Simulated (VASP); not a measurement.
# NaHF2 (R-3m) in VASP: a series of runs

Runs on NaHF2. Level: PBE. Tasks: single point.

Everything below comes from runs of VASP 6.6.1. Logs are shortened: lines on timing, memory, paths and dates and some standing lists are left out, and cuts for length are marked.

### Step 1. The structure

The structure is trigonal, space group R-3m (No. 166). The conventional cell has a = 3.474 Å, b = 3.474 Å, c = 13.750 Å, α = 90.00°, β = 90.00°, γ = 120.00°. Na (site symmetry -3m) has 6 F at 2.32 Å as nearest neighbours. Around F (site symmetry 3m) lie 1 H at 1.13 Å. H (site symmetry -3m) has 2 F at 1.13 Å as nearest neighbours.

### Step 2. Single point, PBE

The input, INCAR:

```
ADDGRID = F
ALGO = Normal
EDIFF = 1E-4
ENCUT = 450
GGA = PE
ISIF = 2
ISMEAR = 0
LASPH = T
LCHARG = F
LREAL = Auto
LWAVE = F
NELM = 100
PREC = Normal
SIGMA = 0.05
```

The input, KPOINTS:

```
k-points
0
Gamma
  4 4 4
```

The input, POSCAR:

```
NaHF2
1.0
    1.7370000000      1.0028574176      4.5833333333
   -1.7370000000      1.0028574176      4.5833333333
    0.0000000000     -2.0057148352      4.5833333333
Na F H
1 2 1
Direct
    0.0000000000      0.0000000000      0.0000000000
    0.5824000000      0.5824000000      0.5824000000
    0.4176000000      0.4176000000      0.4176000000
    0.5000000000      0.5000000000      0.5000000000
```

Potentials or basis: VASP PAW PBE potentials, release 64 (Na_pv, F, H).

On the command line:

```sh
cat potpaw_PBE.64/Na_pv/POTCAR potpaw_PBE.64/F/POTCAR potpaw_PBE.64/H/POTCAR > POTCAR
mpirun -np 1 vasp_std > vasp.out
```

OUTCAR:

```text
EDIFF = 1E-4
   ENCUT = 450
   GGA = PE
   ISIF = 2
   ISMEAR = 0
   LASPH = T
   LREAL = Auto
   NELM = 100
   PREC = Normal

 Found     13 irreducible k-points:

 Following reciprocal coordinates:
            Coordinates               Weight
  0.000000  0.000000  0.000000      1.000000
  0.250000 -0.000000  0.000000      6.000000
  0.500000 -0.000000  0.000000      3.000000
  0.250000  0.250000  0.000000      6.000000
  0.500000  0.250000  0.000000     12.000000
 -0.250000  0.250000  0.000000      6.000000
   k-points           NKPTS =     13   k-points in BZ     NKDIM =     13   number of bands    NBANDS=     15
   number of dos      NEDOS =    301   number of ions     NIONS =      4
   total plane-waves  NPLWV =  21952
   dimension x,y,z NGX =    28 NGY =   28 NGZ =   28
   dimension x,y,z NGXF=    56 NGYF=   56 NGZF=   56
   ions per type =               1   2   1
   NGX,Y,Z   is equivalent  to a cutoff of   9.30,  9.30,  9.30 a.u.
   NGXF,Y,Z  is equivalent  to a cutoff of  18.61, 18.61, 18.61 a.u.
 SYSTEM =  unknown system
   PREC   = normal    normal or accurate (medium, high low for compatibility)
   ISTART =      0    job   : 0-new  1-cont  2-samecut
   ICHARG =      2    charge: 1-file 2-atom 10-const
   ISPIN  =      1    spin polarized calculation?
   LNONCOLLINEAR =      F non collinear calculations
   LSORBIT =      F    spin-orbit coupling
   LASPH  =      T    aspherical Exc in radial PAW
   ENCUT  =  450.0 eV  33.07 Ry    5.75 a.u.   8.65  8.65  8.65*2*pi/ulx,y,z
   NELM   =    100;   NELMIN=  2; NELMDL= -5     # of ELM steps
   EDIFF  = 0.1E-03   stopping-criterion for ELM
   LREAL  =      T    real-space projection
   EDIFFG = 0.1E-02   stopping-criterion for IOM
   NSW    =      0    number of steps for IOM
   IBRION =     -1    ionic relax: 0-MD 1-quasi-New 2-CG
   NFREE  =      0    steps in history (QN), initial steepest desc. (CG)
   ISIF   =      2    stress and relaxation
   ISYM   =      2    0-nonsym 1-usesym 2-fastsym
   POTIM  = 0.5000    time-step for ionic-motion
   TEBEG  =    0.0;   TEEND  =   0.0 temperature during run
   PSTRESS=    0.0 pullay stress
   NELECT =      22.0000    total number of electrons
   NUPDOWN=      -1.0000    fix difference up-down
   EMIN   =  10.00;   EMAX   =-10.00  energy-range for DOS
   EFERMI =   0.00;   METHOD = LEGACY
   ISMEAR =     0;   SIGMA  =   0.05  broadening in eV -4-tet -1-fermi 0-gaus
   EFERMI_NEDOS =   21; number of points for ismear=-14 and -15
   IALGO  =     38    algorithm
   IMIX   =      4    mixing-type and parameters
     AMIX     =   0.40;   BMIX     =  1.00
     AMIX_MAG =   1.60;   BMIX_MAG =  1.00
  volume/ion in A,a.u.               =      11.98        80.82
  Fermi-wavevector in a.u.,A,eV,Ry     =   1.263063  2.386844 21.705771  1.595329
  Thomas-Fermi vector in A             =   2.396440
   LORBIT       =      0    0 simple, 1 ext, 2 COOP (PROOUT), +10 PAW based schemes
   GGA     = PE    functional components
   LHFCALC =     F    Hartree Fock is set to
   AEXX    =    0.0000 exact exchange contribution
   IVDW    =     0    specifies the selected vdW correction
   LEPSILON=     F    determine dielectric tensor
   LRPA    =     F    only Hartree local field effects (RPA)
 non-spin polarized calculation
 Gauss-broadening in eV      SIGMA  =   0.05
  energy-cutoff  :      450.00
  volume of cell :       47.90
 maximum number of plane-waves:      1046
   NGX = 17   NGY = 17   NGZ = 17

 number of electron      21.9999996 magnetization

 Free energy of the ion-electron system (eV)
  ---------------------------------------------------
  ext. energy  EPLUGINS =         0.00000000
  ---------------------------------------------------
  free energy    TOTEN  =       -17.34482526 eV

  energy without entropy =      -17.34482526  energy(sigma->0) =      -17.34482526

 E-fermi :  -3.6574     XC(G=0):  -8.0680

 val. band max:       -3.9048323600   @ k =   0.5000   0.5000   0.5000
 cond. band min:       3.0470027263   @ k =   0.0000   0.0000   0.0000
 fundamental gap:      6.9518350864
 Fermi energy:        -3.6573886607

 k-point     1 :       0.0000    0.0000    0.0000
  band No.  band energies     occupation
      1     -24.4389      2.00000
      2     -23.3288      2.00000
      3     -22.3455      2.00000
      4     -22.3455      2.00000
      5     -22.1390      2.00000
      6      -8.8762      2.00000
      7      -4.4189      2.00000
      8      -4.4189      2.00000
      9      -4.1300      2.00000
     10      -4.1300      2.00000
     11      -4.0609      2.00000
     12       3.0470      0.00000
     13       9.3648      0.00000
     14      10.5621      0.00000
     15      13.7544      0.00000

 k-point     2 :       0.2500   -0.0000    0.0000
  band No.  band energies     occupation
      1     -24.4482      2.00000
      2     -23.2309      2.00000
      3     -22.3542      2.00000
      4     -22.3175      2.00000
      5     -22.2382      2.00000
      6      -8.7064      2.00000
      7      -5.0185      2.00000
      8      -4.5015      2.00000
      9      -4.3458      2.00000
     10      -4.1762      2.00000
     11      -4.0841      2.00000
     12       4.5458      0.00000
     13       9.6702      0.00000
     14      11.2480      0.00000
     15      11.6156      0.00000

 k-point     3 :       0.5000   -0.0000    0.0000
  band No.  band energies     occupation
      1     -24.4525      2.00000
      2     -23.1038      2.00000
      3     -22.3904      2.00000
      4     -22.3628      2.00000
      5     -22.2635      2.00000
      6      -8.5254      2.00000
      7      -5.5228      2.00000
      8      -4.5809      2.00000
      9      -4.4143      2.00000
     10      -4.2480      2.00000
     11      -4.2205      2.00000
     12       7.2328      0.00000
     13       7.9394      0.00000
     14      11.3385      0.00000
     15      11.6522      0.00000

 k-point     4 :       0.2500    0.2500    0.0000
  band No.  band energies     occupation
      1     -24.4122      2.00000
      2     -23.3038      2.00000
      3     -22.3544      2.00000
      4     -22.3391      2.00000
      5     -22.1840      2.00000
      6      -8.6346      2.00000
      7      -4.9470      2.00000
      8      -4.6126      2.00000
      9      -4.4322      2.00000
     10      -4.1986      2.00000
     11      -4.0547      2.00000
     12       4.7465      0.00000
     13       8.9701      0.00000
     14      11.4811      0.00000
     15      12.3225      0.00000

 k-point     5 :       0.5000    0.2500    0.0000
  band No.  band energies     occupation
      1     -24.3825      2.00000
      2     -23.2909      2.00000
      3     -22.3853      2.00000
      4     -22.3223      2.00000
      5     -22.1950      2.00000
      6      -8.4681      2.00000
      7      -5.2731      2.00000
      8      -4.8359      2.00000
      9      -4.4999      2.00000
     10      -4.3781      2.00000
     11      -4.1285      2.00000
     12       7.0641      0.00000
     13       9.1879      0.00000
     14      10.0191      0.00000
     15      11.3086      0.00000

 k-point     6 :      -0.2500    0.2500    0.0000
  band No.  band energies     occupation
      1     -24.4199      2.00000
      2     -23.2147      2.00000
      3     -22.3848      2.00000
      4     -22.2986      2.00000
      5     -22.2537      2.00000
      6      -8.5461      2.00000
      7      -5.2541      2.00000
      8      -4.8438      2.00000
      9      -4.4793      2.00000
     10      -4.3196      2.00000
     11      -4.1020      2.00000
     12       6.6431      0.00000
     13       9.6348      0.00000
     14      10.3688      0.00000
     15      11.6998      0.00000

 [... further k-points ...]

------------------------ aborting loop because EDIFF is reached ----------------------------------------

  FORCE on cell =-STRESS in cart. coord.  units (eV):
  Direction    XX          YY          ZZ          XY          YZ          ZX
  --------------------------------------------------------------------------------------
  -------------------------------------------------------------------------------------
  Total       -0.3293189     -0.3293189      0.7192968      0.0000000     -0.0000000      0.0000000
  in kB      -11.0142662    -11.0142662     24.0573074      0.0000000     -0.0000000      0.0000000
  external PRESSURE =       0.6762583 kB  Pullay stress =       0.0000000 kB

 VOLUME and BASIS-vectors are now :
 -----------------------------------------------------------------------------
  energy-cutoff  :      450.00
  volume of cell :       47.90
      direct lattice vectors                 reciprocal lattice vectors
     1.737000000  1.002857418  4.583333333     0.287852619  0.166191787  0.072727273
    -1.737000000  1.002857418  4.583333333    -0.287852619  0.166191787  0.072727273
     0.000000000 -2.005714835  4.583333333     0.000000000 -0.332383575  0.072727273

 POSITION                                       TOTAL-FORCE (eV/Angst)
 -----------------------------------------------------------------------------------
      0.00000      0.00000      0.00000        -0.000000     -0.000000      0.000000
      0.00000      0.00000      8.00800        -0.000000     -0.000000      0.364531
      0.00000      0.00000      5.74200        -0.000000     -0.000000     -0.364531
      0.00000      0.00000      6.87500         0.000000      0.000000      0.000000
 -----------------------------------------------------------------------------------
    total drift:                                0.000000     -0.000000      0.000000

  FREE ENERGIE OF THE ION-ELECTRON SYSTEM (eV)
  ---------------------------------------------------
  free  energy   TOTEN  =       -17.3448252599 eV

  energy  without entropy=      -17.3448252599  energy(sigma->0) =      -17.34482526
```

Wall time 20 s (1 thread of AMD EPYC, shared host); peak memory 0.12 GiB.

The run converged, but some of its settings lie outside the range that counts as converged, so its numbers aren't taken as properties of the crystal.

What came out:

| Property | Result |
| --- | --- |
| Free energy | -17.3448 eV |
| Largest force | 0.365 eV/Å |
| Band gap on the k mesh | 6.95 eV, indirect (least direct gap 7.11 eV) |

Caveat: the k mesh is coarse (spacing up to 0.53 Å⁻¹), so the values aren't converged; the cutoff is under 1.25 times the usual one of these potentials, so pressure, stress and relaxed cells hold a basis-set (Pulay) error.

### Step 3. Single point, PBE

The input, INCAR:

```
ADDGRID = F
ALGO = Normal
EDIFF = 1E-6
ENCUT = 550
GGA = PE
ISIF = 2
ISMEAR = 0
LASPH = T
LCHARG = F
LREAL = F
LWAVE = F
NELM = 100
PREC = Accurate
SIGMA = 0.05
```

KPOINTS is that of step 2.

POSCAR is that of step 2.

Potentials or basis: VASP PAW PBE potentials, release 64 (Na_pv, F, H).

On the command line:

```sh
cat potpaw_PBE.64/Na_pv/POTCAR potpaw_PBE.64/F/POTCAR potpaw_PBE.64/H/POTCAR > POTCAR
mpirun -np 1 vasp_std > vasp.out
```

Run time: 35 s. Hardware: 1 thread of AMD EPYC, shared host; peak memory 0.19 GiB.

These settings aren't checked as converged: the numbers below hold their error.

What came out:

```
Free energy            : -17.3371 eV
Pressure               : 2.0 GPa
Largest force          : 0.359 eV/Å
Band gap on the k mesh : 6.95 eV, indirect (least direct gap 7.10 eV)
```

Caveat: the k mesh is coarse (spacing up to 0.53 Å⁻¹), so the values aren't converged.

### Step 4. Single point, PBE

INCAR, as its differences from that of step 3:

```diff
@@ -3,3 +3,3 @@
 EDIFF = 1E-6
-ENCUT = 550
+ENCUT = 700
 GGA = PE
```

KPOINTS is that of step 3.

POSCAR is that of step 3.

On the command line:

```sh
cat potpaw_PBE.64/Na_pv/POTCAR potpaw_PBE.64/F/POTCAR potpaw_PBE.64/H/POTCAR > POTCAR
mpirun -np 1 vasp_std > vasp.out
```

Wall time 52 s (1 thread of AMD EPYC, shared host); peak memory 0.27 GiB.

These settings aren't checked as converged: the numbers below hold their error.

What came out:

| Property | Result |
| --- | --- |
| Free energy | -17.3487 eV |
| Pressure | 1.8 GPa |
| Largest force | 0.346 eV/Å |
| Band gap on the k mesh | 6.95 eV, indirect (least direct gap 7.11 eV) |

Caveat: the k mesh is coarse (spacing up to 0.53 Å⁻¹), so the values aren't converged.

### Step 5. For comparison

An earlier run on the cell as given: functional PBE; potentials or basis VASP PAW PBE potentials, release 64 (Na_pv, F, H); cutoff 520 eV; k mesh 9 × 9 × 9; occupations fermi-dirac, width 0.05 eV; no spin polarisation.

* Pressure: 1.9 GPa
* Largest force: 0.361 eV/Å
* Band gap on the k mesh: 6.95 eV, indirect (least direct gap 7.10 eV)
